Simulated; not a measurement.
From three elastic constants to directional properties of ZrS

The calculation used an electronic-structure code, DFT r2SCAN, scalar-relativistic, plane waves, PAW. Settings: 500 eV plane-wave cutoff, Γ-centred 14×14×14 mesh, Fermi-Dirac smearing of 0.15 eV. No spin polarisation.

Equilibrium structure at this level:
```yaml
crystal:
  lattice:
    - [0.00000, 2.61391, 2.61391]
    - [2.61391, 0.00000, 2.61391]
    - [2.61391, 2.61391, 0.00000]
  atoms:
    - { symbol: Zr, position: [0.00000, 0.00000, 0.00000] }
    - { symbol: S, position: [0.50000, 0.50000, 0.50000] }
```

In a metal, frequencies and elastic constants depend on the k mesh and the smearing, soft modes and shear constants most. A semilocal functional can close a gap that the real compound has.

With ions relaxed, on the cubic axes: C11 = 324.0, C12 = 45.9, C44 = 27.1 GPa. The density is 5.731 g/cm³.

Question: Is the crystal stable against strain, and how anisotropic is it?

Answer: Born's conditions hold: C11 + 2C12 = 415.8, C11 − C12 = 278.1 and C44 = 27.1 GPa are all positive. B = (C11 + 2C12)/3 = 138.6 GPa. The two shear moduli are C44 and C′ = (C11 − C12)/2 = 139.0 GPa, so Zener's ratio is A = C44/C′ = 0.20: the shear C44 is the soft one, as in NaCl, KCl, the halide perovskites and the bcc metals V, Nb, Cr and Mo. The Cauchy pressure C12 − C44 is 18.8 GPa; it would vanish for pair forces between atoms on inversion centres at zero pressure, and a positive value is usual with metallic or many-body binding.

Question: Give the sound speeds along the three symmetry directions.

Answer: The Christoffel equation gives ρv² for each branch:
| direction | branch | ρv² | GPa | v (m/s) |
| --- | --- | --- | --- | --- |
| [100] | L | C11 | 324.0 | 7518 |
| [100] | T (×2) | C44 | 27.1 | 2176 |
| [110] | L | (C11 + C12 + 2C44)/2 | 212.1 | 6083 |
| [110] | T, u ∥ [001] | C44 | 27.1 | 2176 |
| [110] | T, u ∥ [1-10] | (C11 − C12)/2 | 139.0 | 4925 |
| [111] | L | (C11 + 2C12 + 4C44)/3 | 174.8 | 5522 |
| [111] | T (×2) | (C11 − C12 + C44)/3 | 101.7 | 4213 |

Question: How does Young's modulus depend on direction?

Answer: Inverting gives S11 = 3.199, S12 = -0.397, S44 = 36.860 TPa⁻¹. Along a unit vector (l, m, n), 1/E = S11 − 2(S11 − S12 − S44/2)(l²m² + m²n² + n²l²), where the last bracket is 0, 1/4 and 1/3 for [100], [110] and [111]: E = 313, 94 and 76 GPa. With A < 1 the cube edge is stiffest. For a film on (001), the biaxial modulus is C11 + C12 − 2C12²/C11 = 357 GPa and the normal strain is −2C12/C11 = -0.28 times the in-plane one.

The anisotropy of rocksalt ZrS comes from the contrast between stretching and bending its Zr–S bonds. Strains described by C11 and C′ change the lengths of the bonds along the cube axes, where Zr d and S p orbitals overlap head-on. The C44 shear mainly changes bond angles, leaving the lengths unaltered to first order. This explains why Young's modulus falls from 313 GPa along [100] to 76 GPa along [111], and why the two transverse waves along [110] differ so much in speed.

Geometry alone need not make C44 this small, since rocksalt ZrC and ZrN resist the same shear much better. ZrS has more valence electrons, and the extra ones probably occupy Zr t2g states whose metal–metal overlap favours the shear, offsetting part of the resistance from p–d bonding. The elastic constants are consistent with this picture but can't establish it without an orbital-resolved analysis. Positive Born criteria show resistance to small homogeneous strains only, not the absence of phonon instabilities at finite wavevector or stability against metal vacancies, which are common in rocksalt zirconium sulfide.

Wall time of the runs: r2SCAN phonon run, 67 s; r2SCAN elastic-constant run (2 atoms), 86 s. They ran on one thread of Intel Xeon 6975P-C (Granite Rapids). Launch command: `dft run input.yaml --threads 1 --pin off --max-ram 3072MiB --backend cpu --events-out ev --progress --plain --runs-dir out`. This isn't a like-for-like benchmark. The hosts were shared with other jobs. The program was a development build.
